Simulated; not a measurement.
Crystal: Ge.

```
Ge
1.0
     1.48805   -2.59469    0.00000
     1.48805    2.59469    0.00000
     0.00000    0.00000    4.72760
Ge
2
Cartesian
  1.4881 0.8643 1.1819
  1.4881 -0.8643 3.5457
```

This isn't the form of Ge at room conditions, which is diamond.

- Program: an electronic-structure code
- Task: relaxation of cell and atoms
- Functional: BLYP
- Dispersion: D4
- Potentials or basis: built-in PAW
- Cutoff: 420 eV (not typed: the program's choice for these potentials)
- k mesh: 10 × 10 × 6
- Occupations: fermi-dirac, width 0.05 eV
- Spin: no spin polarisation

At the start: volume 18.25 Å³/atom.

Question: Where does the relaxation end?

Answer: It ends after 22 steps and the volume is 22.42 Å³/atom (+22.8 %); space group Cmcm (No. 63, to 0.05 Å).

The path:
| step | energy change (eV) | largest force (eV/Å) | volume (Å³) |
| --- | --- | --- | --- |
| 1 | 0.0000 | 0.0009 | 36.51 |
| 2 | -0.0575 | 0.0021 | 40.31 |
| 3 | -0.4901 | 0.0064 | 46.15 |
| 4 | -0.5114 | 0.0071 | 45.74 |
| 5 | -0.5261 | 0.0162 | 44.31 |
| 6 | -0.5458 | 0.0067 | 44.88 |
| 7 | -0.5468 | 0.0053 | 44.81 |
| 8 | -0.5471 | 0.0039 | 44.74 |
| 9 | -0.5472 | 0.0042 | 44.74 |
| 10 | -0.5476 | 0.0064 | 44.75 |
| 11 | -0.5476 | 0.0067 | 44.75 |
| 12 | -0.5476 | 0.0077 | 44.76 |
| 13 | -0.5477 | 0.0106 | 44.78 |
| 14 | -0.5483 | 0.0090 | 44.80 |
| 15 | -0.5483 | 0.0018 | 44.85 |
| 16 | -0.5484 | 0.0010 | 44.82 |
| 17 | -0.5546 | 0.0008 | 44.82 |
| 18 | -0.5546 | 0.0003 | 44.83 |
| 19 | -0.5546 | 0.0001 | 44.84 |
| 20 | -0.5546 | 0.0005 | 44.84 |
| 21 | -0.5546 | 0.0000 | 44.84 |
| 22 | -0.5546 | 0.0000 | 44.84 |

Final structure:
```
Ge
1.0
     1.57973   -2.73808    0.00000
     1.57973    2.73808    0.00000
     0.00000    0.00000    5.18281
Ge
2
Direct
  0.31874 0.68126 0.25000
  0.68126 0.31874 0.75000
```

Caveat: the volume moved by over 15 %; the plane-wave basis is chosen anew once the cell has moved, so the energies of steps on either side of that aren't comparable; pairwise dispersion overbinds metals, which lowers pressure and volume; the PAW data sets come from PBE, with cores solved anew for the run's functional, which leaves a small shift of forces and pressure.

Timing: the BLYP+D4 cell relaxation behind this (2 atoms in its input) took 47 s of wall time on 2 threads of Arm Neoverse V2, with a peak memory of 0.38 GiB. Launch command: `dft run input.yaml --threads 2 --pin off --max-ram 5632MiB --backend cpu --events-out ev --progress --plain --runs-dir out`. The host was shared, and the program was a development build.
